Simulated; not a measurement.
# GaP: Fermi surface or band edges

Aim: solve GaP self-consistently, get levels and band slopes on a dense mesh, and map the Fermi surface or, if there is a gap, the valleys at its edges.

Program: an electronic-structure code. Level of theory: DFT PBE, scalar-relativistic, plane waves, PAW; levels and slopes on a dense k mesh at the converged density. These are calculated values, not measurements.

**1. The system as given**

Symmetry: F-43m, No. 216, cubic system. Conventional cell: a = 5.451 Å, b = 5.451 Å, c = 5.451 Å, α = 90.00°, β = 90.00°, γ = 90.00°. Ga (site symmetry -43m) is surrounded by 4 P at 2.36 Å. P (site symmetry -43m) has 4 Ga at 2.36 Å as nearest neighbours.

As a file:

```cif
data_structure
_symmetry_space_group_name_H-M 'P 1'
_symmetry_Int_Tables_number 1
_cell_length_a 3.8541
_cell_length_b 3.8541
_cell_length_c 3.8541
_cell_angle_alpha 60.000
_cell_angle_beta 60.000
_cell_angle_gamma 60.000
_cell_volume 40.48
loop_
_atom_site_label
_atom_site_type_symbol
_atom_site_fract_x
_atom_site_fract_y
_atom_site_fract_z
_atom_site_occupancy
Ga1 Ga 0.00000 0.00000 0.00000 1
P1 P 0.75000 0.75000 0.75000 1
```

The structure comes from the Crystallography Open Database and is not relaxed.

**2. Self-consistency and the dense mesh**

input.yaml

```yaml
crystal:
  lattice:
    - [0.0, 2.72525, 2.72525]
    - [2.72525, 0.0, 2.72525]
    - [2.72525, 2.72525, 0.0]
  atoms:
    - { symbol: Ga, position: [0.0, 0.0, 0.0] }
    - { symbol: P, position: [0.75, 0.75, 0.75] }
basis:
  ecutwfc: 420
kpoints:
  mp_grid: { grid: [12, 12, 12] }
hamiltonian:
  xc: pbe
scf:
  occupations: { method: gaussian, width: 0.05 }
output:
  forces: true
  eigenvalues: true
  eigenstates:
    nscf_kmesh: { grid: [34, 34, 34] }
    top_band: c6
    de_dk: true
    localisation: true
  stress: true
checkpoint:
  write: ck
  compress: false
  write_wavefunctions: false
  write_every: 100000
```

Run with:

```
> dft run input.yaml --threads 1 --pin off --max-ram 3072MiB --backend cpu --events-out ev --progress --plain --runs-dir out
```

Before running it: what results should come out? Wanted: gap; valence top; conduction bottom.

The runs gave:

| quantity | value |
| --- | --- |
| gap | 1.59 eV, indirect |
| valence top | one maximum at Γ, three bands meeting there, with masses along x of 0.11 and 0.35 mₑ |
| conduction bottom | six equivalent minima on the Γ–X line, principal masses 0.23, 0.23 and 1.05 mₑ |

**Reading.** The gap is indirect, 1.59 eV at this level of theory, which underestimates gaps. Against the measured gap of GaP, 2.34 eV (indirect; 10 K; quoted in “Stacking defects in GaP nanowires: Electronic structure and optical properties”, 2018, arxiv:1810.01194), the calculated 1.59 eV is off by -0.75 eV. The geometry is not relaxed, and temperature is missing. Spin-orbit coupling, left out here, would split the bands that meet at an edge and change their masses.

**Sources of the measured values.**

“Stacking defects in GaP nanowires: Electronic structure and optical properties”, 2018, arxiv:1810.01194 quotes, for a bulk crystal of GaP at 10 K: band gap 2.34 eV (indirect).

Run time: the run behind this (2 atoms in its input) needed 42 s (wall time) on one thread of Arm Neoverse V2, with a peak memory of 0.55 GiB. The host was shared with other jobs. The program was a development build.
